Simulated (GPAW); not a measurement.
WS2 (Tungstenite): relaxation of cell and atoms with RPBE

WS2 (Tungstenite):

```
CELL_PARAMETERS angstrom
3.18000 0.00000 0.00000
-1.59000 2.75396 0.00000
0.00000 0.00000 12.50000
ATOMIC_POSITIONS crystal
W 0.66667 0.33333 0.75000
W 0.33333 0.66667 0.25000
S 0.66667 0.33333 0.37500
S 0.33333 0.66667 0.87500
S 0.66667 0.33333 0.12500
S 0.33333 0.66667 0.62500
```

```yaml
Program: GPAW 26.7.0
Task: relaxation of cell and atoms
Functional: RPBE
Potentials_or_basis: the program's PAW data sets (release 1.2.1) made for this functional
Cutoff: 600 eV
Basis: pw
k_mesh: 6 × 6 × 2
Occupations: fermi-dirac, width 0.05 eV
Spin: no spin polarisation
Maxiter: 150
Optimizer: LBFGS
Fmax: 0.05 eV/Å
Max_steps: 60
Convergence: density=1e-06 energy=1e-06 eigenstates=1e-10
```

| Quantity | Value |
| --- | --- |
| Relaxed volume | 23.16 Å³/atom |
| Relaxed cell | a = 3.210 Å, b = 3.210 Å, c = 15.568 Å, α = 90.00°, β = 90.00°, γ = 120.00° |
| Space group after relaxing (to 0.05 Å) | P6_3/mmc (No. 194) |
| Energy gained by relaxing | 46.3 meV/atom |
| Ionic steps | 15 |
| Pressure after relaxing | 0.1 GPa |
| Largest force after relaxing | 0.008 eV/Å |
| Band gap on the k mesh | 1.59 eV, indirect (least direct gap 1.73 eV) |

Forces in eV/Å, atoms in the order of the input:
```
W    0.000  0.000  0.000
W    0.000  0.000  0.000
S    0.000  0.000  0.008
S    0.000  0.000  0.008
S    0.000  0.000 -0.008
S    0.000  0.000 -0.008
```

Stress tensor (GPa, compression positive):
```
0.05 0.00 0.00
0.00 0.05 0.00
0.00 0.00 0.15
```

The path:
```csv
step,energy change (eV),largest force (eV/Å),pressure (GPa),volume (Å³)
1,0.0000,0.2673,5.24,109.47
2,-0.0172,0.1048,4.13,109.94
3,-0.0412,0.2613,1.45,111.36
4,-0.0482,0.3123,0.86,111.93
5,-0.0776,0.3688,-0.94,114.76
6,-0.0964,0.2499,-1.37,116.87
7,-0.1077,0.0531,-0.94,118.12
8,-0.1140,0.0710,-0.39,118.45
9,-0.1263,0.2350,0.54,118.90
10,-0.1486,0.3948,1.63,119.97
11,-0.1874,0.4779,2.54,122.59
12,-0.2249,0.3819,2.35,125.95
13,-0.2546,0.2014,1.47,130.02
14,-0.2713,0.0566,0.54,134.68
15,-0.2777,0.0083,0.09,138.96
```

Final structure:
```
CELL_PARAMETERS angstrom
3.21043 0.00000 0.00000
-1.60521 2.78031 0.00000
0.00000 0.00000 15.56771
ATOMIC_POSITIONS crystal
W 0.66667 0.33333 0.75000
W 0.33333 0.66667 0.25000
S 0.66667 0.33333 0.35114
S 0.33333 0.66667 0.85114
S 0.66667 0.33333 0.14886
S 0.33333 0.66667 0.64886
```

Levels at points of the mesh, in eV from the valence-band top:
```
           k point  band 22  band 23  band 24  band 25  band 26  band 27  band 28  band 29  band 30  band 31
(0.00, 0.00, 0.00)    -1.77    -1.77    -1.77    -0.28     0.00     2.66     2.66     2.66     2.66     2.80
(0.00, 0.00, 0.50)    -1.77    -1.77    -1.77    -0.13    -0.13     2.66     2.66     2.66     2.66     2.80
(0.50, 0.50, 0.00)    -2.24    -1.47    -1.46    -1.06    -1.05     2.59     2.59     3.02     3.06     3.77
(0.50, 0.50, 0.50)    -2.24    -1.46    -1.46    -1.06    -1.06     2.59     2.59     3.04     3.04     3.85
```

It took 7.3 min on 1 thread of Intel(R) Xeon(R) 6975P-C (Granite Rapids), with other jobs on the host, peak memory 0.36 GiB.

Caveat: the k mesh is coarse; the real-space grid changes only in steps as the cell moves; the volume moved by over 15 % at a fixed basis, so the end points are rough; spin-orbit coupling is left out, which moves the levels of the heavy elements; this functional lacks dispersion, which binds the layers, so the pressure and a relaxed spacing across them are unreliable, and here the layers came unbound; the volume moved by +27 % from the deposited cell, more than functionals usually miss. RPBE and its kin give volumes clearly too large for solids.
